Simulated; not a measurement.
Crystal: ZrSeS.

```
CELL_PARAMETERS angstrom
3.75002 0.00000 0.00000
-1.87501 3.24762 0.00000
0.00000 0.00000 6.23482
ATOMIC_POSITIONS crystal
Zr 0.00000 0.00000 0.01251
Se 0.66667 0.33333 0.75338
S 0.33333 0.66667 0.23411
```

The cell comes from a database or a generator and needn't be the stable form of this composition.

Base run:

* Program: an electronic-structure code
* Functional: HSE06
* Potentials or basis: built-in PAW
* Cutoff: 420 eV (not typed: the program's choice for these potentials)
* k mesh: 6 × 6 × 4
* Occupations: fermi-dirac, width 0.05 eV
* Spin: no spin polarisation

Its results: band gap on the k mesh 1.40 eV, indirect (least direct gap 2.07 eV); pressure -0.7 GPa; largest force 0.158 eV/Å.

Problem. The run is repeated on the same cell with these changes: functional from HSE06 to PBE0. What comes out?

Solution. Band gap on the k mesh 2.05 eV, indirect (least direct gap 2.72 eV); pressure -0.7 GPa; largest force 0.158 eV/Å.

Caveats: this functional lacks dispersion, which binds the layers, so the pressure and a relaxed spacing across them are unreliable; the PAW data sets come from PBE, with cores solved anew for the run's functional, which leaves a small shift of forces and pressure; the thresholds are loose for stress.

Wall-clock times with 3 atoms in the input: PBE0 band structure, 74 s; HSE06 band structure, 81 s. They ran on one NVIDIA H100 GPU, with 2 threads of AMD EPYC 7R13 (Zen 3). Each time covers all that its run computed. The hosts were shared with other jobs. The program was a development build.
